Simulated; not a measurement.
# Energy ranking of Ag structures

Computed with an electronic-structure code, DFT PBE, scalar-relativistic, plane waves, PAW. Settings: cutoff 420 eV, Γ-centred meshes no coarser than 0.19 Å⁻¹ for metals and 0.3 Å⁻¹ for insulators (2π included), Gaussian smearing.

Temperature and zero-point effects are left out. Only the structures computed here compete, so a lower one can exist. For metals, differences of a few meV/atom aren't resolved. No run is spin-polarised.

| # | started from | space group | atoms | V (Å³/atom) | ΔE (meV/atom) | gap on mesh (eV) |
| --- | --- | --- | --- | --- | --- | --- |
| 1 | database cell | Fm-3m (No. 225) | 1 | 17.8 | 0 | 0.00 |
| 2 | sites of a reported F cell, changed | R-3m (No. 166) | 4 | 17.9 | 3 | 0.00 |
| 3 | database cell | P6_3/mmc (No. 194) | 4 | 17.9 | 5 | 0.00 |
| 4 | database cell | R-3m (No. 166) | 3 | 17.9 | 5 | 0.00 |
| 5 | database cell | P6_3/mmc (No. 194) | 2 | 17.9 | 7 | 0.00 |
| 6 | sites of a reported Hg cell, changed | I4/mmm (No. 139) | 1 | 18.0 | 33 | 0.00 |
| 7 | database cell | Im-3m (No. 229) | 1 | 18.0 | 36 | 0.00 |
| 8 | omega type | P6/mmm (No. 191) | 3 | 18.2 | 66 | 0.00 |
| 9 | beta-tungsten (A15) type | Pm-3n (No. 223) | 8 | 18.4 | 95 | 0.00 |
| 10 | sites of a reported C cell, changed | P6_3/mmc (No. 194) | 8 | 18.7 | 102 | 0.00 |
| 11 | sites of a reported Ga cell, changed | Cmcm (No. 63) | 2 | 18.7 | 104 | 0.00 |
| 12 | sites of a reported O cell, changed | P6_3/mmc (No. 194) | 4 | 18.7 | 104 | 0.00 |
| 13 | black phosphorus type, changed | Fmmm (No. 69) | 2 | 18.8 | 120 | 0.00 |
| 14 | simple hexagonal type | P6/mmm (No. 191) | 1 | 19.4 | 191 | 0.00 |
| 15 | beta-tin type | I4_1/amd (No. 141) | 2 | 19.7 | 242 | 0.00 |
| 16 | simple cubic type | Pm-3m (No. 221) | 1 | 20.8 | 335 | 0.00 |
| 17 | a random cell | R3m (No. 160) | 5 | 22.5 | 404 | 0.00 |
| 18 | alpha-boron type | R-3m (No. 166) | 12 | 25.9 | 492 | 0.00 |
| 19 | sites of a reported Si cell | Ia-3 (No. 206) | 8 | 25.1 | 678 | 0.00 |
| 20 | diamond type | Fd-3m (No. 227) | 2 | 30.1 | 787 | 0.00 |

The first two are tied within the noise. The first: Space group Fm-3m (No. 225), cubic, a = 4.147 Å. Around Ag lie 12 Ag at 2.93 Å.

```cif
data_structure
_symmetry_space_group_name_H-M 'Fm-3m'
_symmetry_Int_Tables_number 225
_cell_length_a 4.1472
_cell_length_b 4.1472
_cell_length_c 4.1472
_cell_angle_alpha 90.000
_cell_angle_beta 90.000
_cell_angle_gamma 90.000
_cell_volume 71.33
loop_
_atom_site_label
_atom_site_type_symbol
_atom_site_symmetry_multiplicity
_atom_site_Wyckoff_symbol
_atom_site_fract_x
_atom_site_fract_y
_atom_site_fract_z
_atom_site_occupancy
Ag1 Ag 4 a 0.00000 0.00000 0.00000 1
```

The second: Space group R-3m (No. 166), trigonal, a = 2.935 Å, c = 28.733 Å. Ag on Wyckoff site c (2 atoms of the primitive cell) is coordinated by 12 Ag at 2.92–2.94 Å; around Ag on Wyckoff site c (2 atoms of the primitive cell) lie 12 Ag at 2.93–2.94 Å.

Cost: 51 of the runs behind this (PBE cell relaxation) took 0.95 s to 4.8 min of wall time each (median 47 s), on 1 to 8 threads of various AMD EPYC, Arm Neoverse and Intel Xeon processors (where recorded). Some hosts were shared, and the program was a development build.
